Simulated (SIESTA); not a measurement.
ZnSnO3:

```xyz
10
Lattice="2.6754 1.5447 4.7415 -2.6754 1.5447 4.7415 0.0000 -3.0893 4.7415" Properties=species:S:1:pos:R:3 pbc="T T T"
Sn    0.0000    0.0000    7.1385
Sn    0.0000    0.0000    0.0262
Zn    0.0000    0.0000   11.1530
Zn    0.0000    0.0000    4.0408
O     0.7643   -1.4300    5.7499
O     0.8562    1.3769    5.7499
O    -1.6205    0.0531    5.7499
O    -1.0549   -1.4916    8.1207
O    -0.7643    1.6594    8.1207
O     1.8192   -0.1678    8.1207
```

The cell comes from a database or a generator and needn't be the stable form of this composition.

Base run:

```yaml
Program: SIESTA 5.4.2
Functional: PBE
Potentials_or_basis: PseudoDojo 0.4 standard (PBE files)
Basis: DZP (energy shift 0.003 Ry; two zetas on semicore shells)
Grid_cutoff: 800 Ry
Energy_shift: 0.003 Ry
k_mesh: 6 × 6 × 6
Occupations: fermi-dirac, width 0.05 eV
Spin: no spin polarisation
```

Its results: band gap on the k mesh 1.08 eV, direct; pressure 3.0 GPa; largest force 0.270 eV/Å.

**Question.** The run is repeated on the same cell with these changes: functional from PBE to LDA; potentials or basis from PseudoDojo 0.4 standard (PBE files) to PseudoDojo 0.4 standard (LDA files). What comes out?

**Answer.** Band gap on the k mesh 1.02 eV, direct; pressure -9.2 GPa; largest force 0.284 eV/Å.

Caveats: short orbitals over semicore shells can move pressures by several GPa; the valence orbitals were made in a potential fitted to the semicore shell under them, which widens gaps by tenths of an eV or more; spin-orbit coupling is left out, which moves the levels of the heavy elements; the basis of atomic orbitals isn't converged, which shifts pressures, moduli and gaps.

Wall time of the runs with 10 atoms in the input: LDA band structure, 13 min; PBE band structure, 14 min. They ran on one thread of Intel Xeon at 2.5 GHz (Skylake/Cascade Lake). Launch command: `siesta ZnSnO3.fdf > ZnSnO3.out 2>&1`. Each time covers all that its run computed. The hosts were shared with other jobs.
